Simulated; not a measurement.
Input and command of a calculation (plane waves; scalar-relativistic PAW potentials unless the input names others):

```yaml
crystal:
  lattice:
    - [3.8445837916, 0.0, 0.0]
    - [-1.9222918958, 3.3295072305, 0.0]
    - [0.0, 0.0, 6.3072508665]
  atoms:
    - { symbol: Zn, position: [0.3333333333, 0.6666666667, 0.0003440772] }
    - { symbol: Zn, position: [0.6666666667, 0.3333333333, 0.5003440772] }
    - { symbol: S, position: [0.3333333333, 0.6666666667, 0.3746559228] }
    - { symbol: S, position: [0.6666666667, 0.3333333333, 0.8746559228] }
basis:
  ecutwfc: 500
kpoints:
  mp_grid: { grid: [1, 1, 1] }
hamiltonian:
  xc: r2scan
scf:
  occupations: { method: gaussian, width: 0.02 }
  max_iter: 80
output:
  forces: true
  eigenvalues: true
  stress: true
```

```bash
dft run input.yaml --threads 1 --pin off --max-ram 2560MiB --backend cpu --events-out ev --progress --plain --runs-dir out
```

Abridged log:
```
Basis set: ecut = 500 eV, 2021 PW (Γ), exchange–correlation on 120×120×192 points (64 copies of the dense FFT grid, shifted against one another)
Bands: 22, of which v1, the nominal top of the filled ones, is band 18 counted from 1 (17 counted from 0)
Symmetry: 12 space group operations
k-points: 1
SCF iter   1: F=—  HF=-8454.424685 eV  |F-HF|=—  |Δ(HF+E_count)|=         —  Δρ=5.36e-2  dr2=2.53e0  dr2_τ=2.24e-1  ethr=1.77e-3  ⟨swp⟩=6.0  Hψ=116  notcnv=0
SCF iter   2: F=—  HF=-8454.004448 eV  |F-HF|=—  |Δ(HF+E_count)|=   4.20e-1  Δρ=2.61e-2  dr2=6.92e-1  dr2_τ=8.28e-3  ethr=1.77e-3  ⟨swp⟩=2.0  Hψ=51  notcnv=0
SCF iter   3: F=—  HF=-8453.955180 eV  |F-HF|=—  |Δ(HF+E_count)|=   4.93e-2  Δρ=1.34e-2  dr2=8.16e-2  dr2_τ=1.25e-3  ethr=1.77e-3  ⟨swp⟩=2.0  Hψ=43  notcnv=0
SCF iter   4: F=—  HF=-8453.918419 eV  |F-HF|=—  |Δ(HF+E_count)|=   3.68e-2  Δρ=3.71e-3  dr2=9.39e-3  dr2_τ=3.51e-4  ethr=2.27e-4  ⟨swp⟩=2.0  Hψ=50  notcnv=0
SCF iter   5: F=—  HF=-8453.923940 eV  |F-HF|=—  |Δ(HF+E_count)|=   5.52e-3  Δρ=8.66e-4  dr2=6.46e-4  dr2_τ=4.60e-5  ethr=2.61e-5  ⟨swp⟩=3.0  Hψ=44  notcnv=0
SCF iter   6: F=—  HF=-8453.924480 eV  |F-HF|=—  |Δ(HF+E_count)|=   5.40e-4  Δρ=1.65e-4  dr2=3.07e-5  dr2_τ=3.69e-6  ethr=1.80e-6  ⟨swp⟩=2.0  Hψ=44  notcnv=0
SCF iter   7: F=—  HF=-8453.924498 eV  |F-HF|=—  |Δ(HF+E_count)|=   1.75e-5  Δρ=5.38e-5  dr2=3.21e-6  dr2_τ=1.57e-7  ethr=8.53e-8  ⟨swp⟩=2.0  Hψ=40  notcnv=0
SCF iter   8: F=—  HF=-8453.924500 eV  |F-HF|=—  |Δ(HF+E_count)|=   1.99e-6  Δρ=1.04e-5  dr2=1.37e-7  dr2_τ=3.38e-9  ethr=8.91e-9  ⟨swp⟩=2.0  Hψ=37  notcnv=0
SCF iter   9: F=-8453.924500 eV  HF=-8453.924500 eV  |F-HF|=3.99e-9  |Δ(HF+E_count)|=   8.63e-8  Δρ=2.32e-6  dr2=4.89e-9  dr2_τ=1.45e-10  ethr=2.78e-10  ⟨swp⟩=5.0  Hψ=102  notcnv=0
SCF 1 converged in 9 iterations: F = -8453.924500 eV  dr2 = 4.89e-9
SCF converged after 9 iterations
Free energy (F): -8453.924500 eV
Harris-Foulkes:  -8453.924500 eV  (|F-HF|=3.99e-9)
Internal energy: -8453.924500 eV  (E = F + TS)
E sigma→0 (E₀):  -8453.924500 eV
Fermi energy:    7.285683 eV
--- Forces (eV/Å), atoms counted from 1 ---
  atom   1  Zn     0.00000000     0.00000000     1.75824214
  atom   2  Zn     0.00000000     0.00000000     1.75824214
  atom   3  S      0.00000000     0.00000000    -1.75826404
  atom   4  S      0.00000000     0.00000000    -1.75826404
--- Stress (GPa, compression-positive) ---
       33.303123       0.000000       0.000000
        0.000000      33.303123       0.000000
        0.000000       0.000000       7.051565
  P = ⅓ Tr σ = 24.5526 GPa (245.526 kbar)
```

Find the fault.

The fault is one k-point for a small cell (kpoints.mp_grid.grid: [6, 6, 4] → [1, 1, 1], the first being the value of the sound run). Setting it back cures it. The run converged all the same, with an energy at zero smearing 3.2 eV/atom above the reference's, pressure 24.55 GPa, largest force 1.758 eV/Å, gap on the mesh 2.22 eV, so convergence alone doesn't show that an input is right. A reference run on usual settings, whose relaxation ended at this geometry, converged, and the end of its own relaxation has pressure -2.19 GPa, largest force 0.004 eV/Å, gap on the mesh 2.64 eV (its cell was held, or driven to that pressure on purpose).

The run took 3.4 s on 1 thread of Intel(R) Xeon(R) Platinum 8259CL CPU @ 2.50GHz (Skylake/Cascade Lake) (shared host), peak memory 0.51 GiB.